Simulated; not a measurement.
## Al$_{2}$O$_{3}$ (Cmc2_1), clamped-ion strain scan

Theory: DFT LDA, scalar-relativistic, plane waves, PAW. Cutoff 420 eV, Γ-centred 6×6×6 k-points, Gaussian smearing of 0.05 eV. No spin polarisation. Energies are free energies at this smearing, counted from the undisturbed cell; pressure is positive in compression.

The undisturbed cell (relaxed at this level; this form isn't the usual structure):

```xyz
10
Lattice="4.8172 -2.7339 0.0000 4.8172 2.7339 0.0000 0.0000 0.0000 4.8893" Properties=species:S:1:pos:R:3 pbc="T T T"
Al    8.0188   -0.8817    4.5522
Al    1.6155   -0.8817    4.5522
Al    8.0188    0.8817    2.1076
Al    1.6155    0.8817    2.1076
O     4.8172   -1.5347    2.4071
O     7.5047   -0.6542    2.8683
O     2.1297   -0.6542    2.8683
O     7.5047    0.6542    0.4236
O     2.1297    0.6542    0.4236
O     4.8172    1.5347    4.8517
```

The cell is strained by ε times the Voigt pattern (1, 1, 0, 0, 0, 0) (xx, yy, zz, yz, xz, xy; engineering shear) with fractional coordinates fixed.

| ε | ΔE (meV/atom) |
| --- | --- |
| -0.1000 | 464.0 |
| -0.0750 | 243.2 |
| -0.0500 | 100.9 |
| -0.0250 | 23.6 |
| 0.0000 | 0.0 |
| 0.0250 | 20.7 |
| 0.0500 | 77.4 |
| 0.0750 | 163.2 |
| 0.0875 | 215.2 |
| 0.1000 | 272.4 |

**Question.** Predict the gap on the mesh (eV) at each point.

**Answer.**
| ε | gap on the mesh (eV) |
| --- | --- |
| -0.1000 | 5.32 |
| -0.0750 | 5.14 |
| -0.0500 | 4.90 |
| -0.0250 | 4.62 |
| 0.0000 | 4.28 |
| 0.0250 | 3.91 |
| 0.0500 | 3.52 |
| 0.0750 | 3.11 |
| 0.0875 | 2.91 |
| 0.1000 | 2.70 |

Cost: 10 runs of about 6.8 core-minutes in all, on Intel Xeon Processor @ 2.50GHz (Skylake/Cascade Lake) (shared hosts).